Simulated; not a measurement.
# Single run: KAuS

Input:

```yaml
crystal:
  lattice:
    - [3.145133, 3.91645, 0.0]
    - [3.145133, -3.91645, 0.0]
    - [0.0, 0.0, -6.505796]
  atoms:
    - { symbol: K, position: [0.373, 0.627, 0.75] }
    - { symbol: K, position: [0.627, 0.373, 0.25] }
    - { symbol: Au, position: [0.0, 0.0, 0.0] }
    - { symbol: Au, position: [0.0, 0.0, 0.5] }
    - { symbol: S, position: [0.792, 0.208, 0.75] }
    - { symbol: S, position: [0.208, 0.792, 0.25] }
  symmetry: { tolerance: 0.0003 }
kpoints:
  mp_grid: { grid: [4, 4, 3], shift: [0, 0, 0] }
magnetization:
  spin_polarized: false
scf:
  occupations: { method: fermi_dirac }
  NELM: 0.3
  max_iter: 50
hamiltonian:
  pseudopotentials: { kind: paw }
  xc: pbe
total_charge: -2
basis:
  ecutwfc: 420
output:
  forces: true
  stress: true
  eigenvalues: true
```

Run with:

```bash
dft run input.yaml --threads 1 --pin off --max-ram 2560MiB --backend cpu --events-out ev --progress --plain --runs-dir out
```

Origin of the cell: a database entry, scaled a little.

Output:

```
Error: YAML parse error: error: line 20 column 3: unknown field `NELM`, expected one of max_iter, algorithm, n_extra_bands, self_checks, convergence, lower_state_search, omitted_lower_state_checks, lower_solution_reach, mixing, occupations, eigensolver, initial_density, exx
  --> <input>:20:3
   |
18 | scf:
19 |   occupations: { method: fermi_dirac }
20 |   NELM: 0.3
   |   ^ unknown field `NELM`, expected one of max_iter, algorithm, n_extra_bands, self_checks, convergence, lower_state_search, omitted_lower_state_checks, lower_solution_reach, mixing, occupations, eigensolver, initial_density, exx
21 |   max_iter: 50
22 | hamiltonian:
   |
```

**Question.** Why did it fail?

**Answer.** It holds a keyword of another program: `scf.NELM` typed as 0.3. The program refused the input.

Run time: the run behind this (6 atoms in its input) lasted 0.01 s of wall time on one thread (processor not recorded). The program was a development build.
